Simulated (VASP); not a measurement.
CsH:

```
Cs H
1.0
     3.81841    0.00000    0.00000
     0.00000    3.81841    0.00000
     0.00000    0.00000    3.81841
Cs H
1 1
Direct
  0.00000 0.00000 0.00000
  0.50000 0.50000 0.50000
```

The cell comes from a database or a generator and needn't be the stable form of this composition.

Base run:

| Quantity | Value |
| --- | --- |
| Program | VASP 6.6.1 |
| Functional | r2SCAN |
| Potentials or basis | VASP PAW PBE potentials, release 64 (Cs_sv, H) |
| Cutoff | 520 eV |
| k mesh | 8 × 8 × 8 |
| Occupations | fermi-dirac, width 0.01 eV |
| Spin | no spin polarisation |

Its results: band gap on the k mesh 3.15 eV, direct; pressure 0.0 GPa.

Problem. The run is repeated on the same cell with these changes: functional from r2SCAN to PBEsol; further incar settings from ALGO = Normal; EDIFF = 1e-06; NBANDS = 12 to ALGO = Normal; EDIFF = 1e-08; NBANDS = 12. What comes out?

Solution. Band gap on the k mesh 2.42 eV, indirect (least direct gap 2.54 eV); pressure -0.9 GPa.

Caveats: the PAW data sets were made with another functional, which shifts forces and pressure a little; spin-orbit coupling is left out, which moves the levels of the heavy elements.

A k mesh can miss the band edges.

Cost: of two timed runs behind this (inputs of 2 atoms), the shorter took 15 s of wall time and the longer 43 s, on one MPI rank of Intel Xeon Platinum 8488C (Sapphire Rapids). Among them: r2SCAN single point, 43 s. Launch command: `mpirun -np 1 vasp_std > vasp.out`. The hosts were shared with other jobs, which can slow a run.
